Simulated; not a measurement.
## Two states of FeClO

```
CELL_PARAMETERS angstrom
3.77394 0.00000 0.00000
0.00000 7.90431 0.00000
0.00000 0.00000 3.29671
ATOMIC_POSITIONS crystal
Fe 0.25000 0.11568 0.75000
Fe 0.75000 0.88432 0.25000
Cl 0.25000 0.33003 0.25000
Cl 0.75000 0.66997 0.75000
O 0.25000 0.95168 0.25000
O 0.75000 0.04832 0.75000
```

Level: PBE, with U_eff = 6.6 eV on Fe d, U_eff = 5.26 eV on O p (all-electron-ortho-atomic projectors); 420 eV; 6×3×6 Γ-centred mesh; fermi-dirac occupations (width 0.0387 eV); the program, fixed geometry.

State A: Fe1 up, Fe2 down (collinear spin). State B: Fe1 up, Fe2 up, O5 up, O6 up (collinear spin).

Which state is lower, and how do they differ?

State B is lower by 4.5 meV an atom at zero smearing.

```csv
state,free energy (meV/atom),largest moment in a small sphere (μB),net moment (μB/cell),gap on mesh (eV),pressure (GPa),largest force (eV/Å)
A,4.5,4.01,0.00,2.61,5.9,0.43
B,0.0,4.01,10.00,2.33,6.0,0.44
```

Origin: a database entry at a rescaled volume. Caveats: an odd or shifted mesh can miss the band edges, so this level's true gap may be smaller; gaps of Fe, Co and Ni magnets come out low on these datasets.

Of two timed runs behind this (inputs of 6 atoms), the shorter took 88 s of wall time and the longer 89 s, on one thread (processor not recorded). The program was a development build.
